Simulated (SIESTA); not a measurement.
BeSe:

```xyz
2
Lattice="0.0000 2.5350 2.5350 2.5350 0.0000 2.5350 2.5350 2.5350 0.0000" Properties=species:S:1:pos:R:3 pbc="T T T"
Se    3.8025    3.8025    3.8025
Be    0.0000    0.0000    0.0000
```

Base run:

| Property | Result |
| --- | --- |
| Program | SIESTA 5.4.2 |
| Functional | LDA |
| Potentials or basis | PseudoDojo 0.4 standard (LDA files) |
| Basis | DZP (energy shift 0.003 Ry; two zetas on semicore shells) |
| Grid cutoff | 800 Ry |
| Energy shift | 0.003 Ry |
| k mesh | 9 × 9 × 9 |
| Occupations | fermi-dirac, width 0.05 eV |
| Spin | no spin polarisation |

Its results: band gap on the k mesh 2.74 eV, indirect (least direct gap 4.93 eV); pressure 1.5 GPa.

Task: The run is repeated on the same cell with these changes: functional from LDA to PBEsol; potentials or basis from PseudoDojo 0.4 standard (LDA files) to PseudoDojo 0.4 standard (PBEsol files). What comes out?

Result: Band gap on the k mesh 2.72 eV, indirect (least direct gap 4.97 eV); pressure 3.6 GPa.

Caveats: short orbitals over semicore shells can move pressures by several GPa; the basis of atomic orbitals isn't converged, which shifts pressures, moduli and gaps.

A k mesh can miss the band edges.

Wall time of the runs with 2 atoms in the input: PBEsol band structure, 33 s on one thread of Arm Neoverse V1; LDA band structure, 66 s on one thread of Intel Xeon at 2.5 GHz (Skylake/Cascade Lake). Launch command of the longer: `siesta BeSe.fdf > BeSe.out 2>&1`. This isn't a like-for-like benchmark. The hosts were shared with other jobs.
